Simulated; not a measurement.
## Point defect: Zn on a Si site in Si

The calculation used DFT PBE, scalar-relativistic, plane waves, PAW. (420 eV cutoff, 3×3×3 k-mesh, Gaussian smearing of 0.01 eV, collinear spin in charge -1 alone)

Host crystal, relaxed:

```
Si
1.0
     0.00000    2.73505    2.73505
     2.73505    0.00000    2.73505
     2.73505    2.73505    0.00000
Si
2
Direct
  0.75000 0.75000 0.75000
  0.50000 0.50000 0.50000
```

Supercell of 32 atoms, rows in host cell vectors: -1 -1 3; 3 -1 -1; -1 3 -1. Atoms relax at the host's cell from a start displaced at random by 0.06 Å near the defect, so other minima may exist. The cell is small, so energies carry finite-size errors of tenths of an eV. The host's Kohn–Sham gap is 0.61 eV. Atoms are taken from and returned to the elements' standard states. Charged cells are corrected for image charges with the computed static dielectric tensor (mean 13.0) and aligned with the host's potential at far atoms (alignment terms reach 0.18 eV; the program doubts the alignment in some charges, where it is up to 0.18 eV). No band-filling term is added, and the Fermi level counts from the host's valence band top.

Starting moments were lost in some runs.

Defect: Zn on a Si site set at (0.750, 0.750, 0.750) of the host cell. Before relaxation its nearest neighbours are 4 Si at 2.37 Å.

```json
{"charge": "0", "E_f at the valence band top (eV)": "1.76", "over the neutral state (eV)": "0.00", "moment (μB)": "0.00", "largest move (Å)": "0.04", "atoms near the site": "4 Si at 2.40 Å"}
{"charge": "-1", "E_f at the valence band top (eV)": "1.72", "over the neutral state (eV)": "-0.04", "moment (μB)": "0.00", "largest move (Å)": "0.02", "atoms near the site": "2 Si at 2.36 Å, 2 Si at 2.37 Å"}
{"charge": "-2", "E_f at the valence band top (eV)": "2.41", "over the neutral state (eV)": "0.65", "moment (μB)": "0.00", "largest move (Å)": "0.04", "atoms near the site": "4 Si at 2.35 Å"}
```

Among the charges computed the stable one is -1 at the valence band top and stays so across the gap. In charge 0, -1 the cell has partly filled bands: a level of the defect may be part filled, the carrier may sit in the host's bands, or levels may cross between the k points, so transitions that involve it are doubtful.

Cost: 4 runs of about 60 core-minutes in all, on Intel Xeon Processor @ 2.10GHz (Emerald Rapids) (shared hosts).